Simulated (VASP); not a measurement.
Write the native input for VASP 6.6.1 that does the following.

| Quantity | Value |
| --- | --- |
| Task | single point |
| Functional | PBE |
| Potentials or basis | VASP PAW PBE potentials, release 64 (B, As) |
| Cutoff | 520 eV |
| k mesh | 9 × 9 × 6 |
| Occupations | gaussian, width 0.02 eV |
| Spin | no spin polarisation |
| Dipole correction | no |
| Further INCAR settings | ALGO = Normal; EDIFF = 1e-06; NBANDS = 16 |

The structure of BAs lies in POSCAR:

```
BAs
1.0
    3.3840751641      0.0000000000      0.0000000000
   -1.6920375821      2.9306950604      0.0000000000
    0.0000000000      0.0000000000      5.6006439952
B As
2 2
Direct
    0.3333333333      0.6666666667      0.3746573540
    0.6666666667      0.3333333333      0.8746573540
    0.3333333333      0.6666666667      0.0003416460
    0.6666666667      0.3333333333      0.5003416460
```

Measurements of this composition are mostly on another form, of space group No. 216.

One way to write it, as run:

INCAR

```
SYSTEM = BAs
ALGO     = Normal         ! electronic algorithm
EDIFF    = 1E-6           ! SCF threshold, eV
ENCUT    = 520            ! plane-wave cutoff, eV
GGA      = PE             ! functional
ISIF     = 2              ! what is computed and relaxed
ISMEAR   = 0              ! smearing method
LASPH    = .TRUE.         ! aspherical terms in the spheres
LCHARG   = .FALSE.        ! write CHGCAR
LREAL    = .FALSE.        ! projectors in reciprocal space
LWAVE    = .FALSE.        ! write WAVECAR
NBANDS   = 16             ! bands
NELM     = 100            ! most SCF steps
PREC     = Accurate       ! precision mode
SIGMA    = 0.02           ! smearing width, eV
```

KPOINTS

```
k-points
0
G
  9 9 6
  0 0 0
```

Potentials or basis: VASP PAW PBE potentials, release 64 (B, As).

Launch:

```bash
$ cat potpaw_PBE.64/B/POTCAR potpaw_PBE.64/As/POTCAR > POTCAR
$ mpirun -np 1 vasp_std > vasp.out
```

Results of the run:

- Pressure: 0.6 GPa
- Largest force: 0.005 eV/Å
- Band gap on the k mesh: 1.18 eV, indirect (least direct gap 2.07 eV)

Caveat: an odd mesh through Γ misses points on the zone boundary, where band edges often lie.

Wall time 16 s on 1 thread of Intel(R) Xeon(R) 6975P-C (Granite Rapids) (shared host), peak memory 0.19 GiB.
